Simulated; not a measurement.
Runs of the program on TiCo3. Symmetry: Pm-3m, No. 221, cubic system. The conventional cell has a = 3.571 Å, b = 3.571 Å, c = 3.571 Å, α = 90.00°, β = 90.00°, γ = 90.00°. Co (site symmetry 4/mmm) is surrounded by 8 Co at 2.53 Å and 4 Ti at 2.53 Å. Ti (site symmetry m-3m) is surrounded by 12 Co at 2.53 Å.

```tsv
level	gap on the mesh (eV)	pressure (GPa)	moment (μB)	relaxed volume (Å³/atom)
PBE+D3(BJ)-ATM	none	0.0	(c)	11.37
PBE	none	0.0	2.65	11.71
PBE+D3(BJ)	none	0.0	(b)	11.29
PBE+D4	none	0.0	(a)	11.42
```

Alike in all rows: task relaxation of cell and atoms; potentials or basis built-in PAW; spin collinear, ferromagnetic start; cell relaxed; k mesh 8 × 8 × 8; cutoff (eV) 420; smearing fermi-dirac 0.05 eV.

Question: Estimate the missing entries.

Answer: (a) 2.57; (b) 2.51; (c) 2.55.

Caveats: the plane-wave basis is chosen anew once the cell has moved, so the energies of steps on either side of that aren't comparable; the starting moments weren't kept; pairwise dispersion overbinds metals, which lowers pressure and volume (some runs).

A gap of «none» marks a metal or a gap under the smearing width.

Time and hardware: 4 timed runs behind this (inputs of 4 atoms) needed 18 to 31 s of wall time each, on 2 threads of Arm Neoverse V2. Among them: PBE+D4 cell relaxation, 18 s; PBE+D3(BJ) cell relaxation, 18 s; PBE cell relaxation, 31 s. Each time covers all that its run computed. The hosts were shared with other jobs. The program was a development build.
